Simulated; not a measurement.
Crystal: CsHSO3.

```
Cs S O H
1.0
     3.25125    1.87711    2.85821
    -3.25125    1.87711    2.85821
     0.00000   -3.75421    2.85821
Cs S O H
1 1 3 1
Direct
  0.99569 0.99569 0.99569
  0.43925 0.43925 0.43925
  0.14092 0.51919 0.51919
  0.51919 0.51919 0.14092
  0.51919 0.14092 0.51919
  0.59737 0.59737 0.59737
```

The cell comes from a database or a generator and needn't be the stable form of this composition.

| Item | Value |
| --- | --- |
| Program | unnamed code |
| Task | single point |
| Functional | PBE |
| Potentials or basis | built-in PAW |
| Cutoff | 420 eV (not typed: the program's choice for these potentials) |
| k mesh | 6 × 6 × 6 |
| Occupations | fermi-dirac, width 0.05 eV |
| Spin | no spin polarisation |

On this cell: pressure 1.0 GPa; largest force 0.198 eV/Å; band gap on the k mesh 5.87 eV, direct.

The same run follows on a disturbed copy (atoms moved at random, drawn with an rms of 0.05 Å):

```
CELL_PARAMETERS angstrom
3.25125 1.87711 2.85821
-3.25125 1.87711 2.85821
0.00000 -3.75421 2.85821
ATOMIC_POSITIONS crystal
Cs 0.98848 0.00086 0.98658
S 0.44342 0.43855 0.43833
O 0.14485 0.49927 0.51839
O 0.51384 0.52261 0.14608
O 0.52729 0.13453 0.51859
H 0.59737 0.60072 0.59410
```

Problem. What changes?

Solution. The energy moves by +12.5 meV/atom; pressure 2.1 GPa; largest force 2.355 eV/Å; band gap on the k mesh 5.85 eV, direct.

Forces in eV/Å, atoms in the order of the input:
```
Cs   0.056 -0.020  0.004
S    1.428 -1.861 -0.203
O   -1.068 -0.532 -0.038
O    0.184  1.836 -0.428
O   -0.633  0.682  0.469
H    0.034 -0.105  0.197
```

Stress tensor (GPa, compression positive):
```
 0.89  2.22  1.07
 2.22  3.93 -1.29
 1.07 -1.29  1.58
```

Caveats: spin-orbit coupling is left out, which moves the levels of the heavy elements.

A k mesh can miss the band edges.

Time and hardware: of two timed runs behind this (PBE single point; inputs of 6 atoms), the shorter took 3.1 s of wall time and the longer 12 s, on 2 threads of Arm Neoverse V2. Launch command: `dft run input.yaml --threads 2 --pin off --max-ram 5120MiB --backend cpu --events-out ev --progress --plain --runs-dir out`. The hosts were shared, so the times are rough. The program was a development build.
